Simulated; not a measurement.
A run of the program:

File input.yaml:

```yaml
crystal:
  lattice:
    - [4.2657904268, 0.0, 0.0]
    - [-2.1328952134, 3.6942828768, 0.0]
    - [0.0, 0.0, 4.967268]
  atoms:
    - { symbol: Sr, position: [0.3333333333, 0.6666666667, 0.004601] }
    - { symbol: Ge, position: [0.6666666667, 0.3333333333, 0.561296] }
    - { symbol: Al, position: [0.0, 0.0, 0.458049] }
    - { symbol: H, position: [0.0, 0.0, 0.105252] }
hamiltonian:
  xc: r2scan
  pseudopotentials: { kind: paw }
kpoints:
  mp_grid: { grid: [7, 7, 6] }
scf:
  occupations: { method: fermi_dirac, width: 0.05 }
output:
  forces: true
  stress: true
  eigenvalues: true
relax:
  f_tol: 0.01
  max_steps: 40
  cell: { stress_tol: 0.05, p_target: 2.0 }
```

Potentials or basis: built-in PAW.

Launch:

```console
$ dft run input.yaml --threads 2 --pin off --max-ram 5632MiB --backend cpu --events-out ev --progress --plain --runs-dir out
```

Hardware: 2 threads of Arm Neoverse V1, on a shared host.

Estimate the wall time of this run.

It took 65 s on 2 threads of Arm Neoverse V1 (shared host), peak memory 0.61 GiB. Counts: scf iterations 48, plane waves 1907, k points 40, bands 18, ion steps 7.
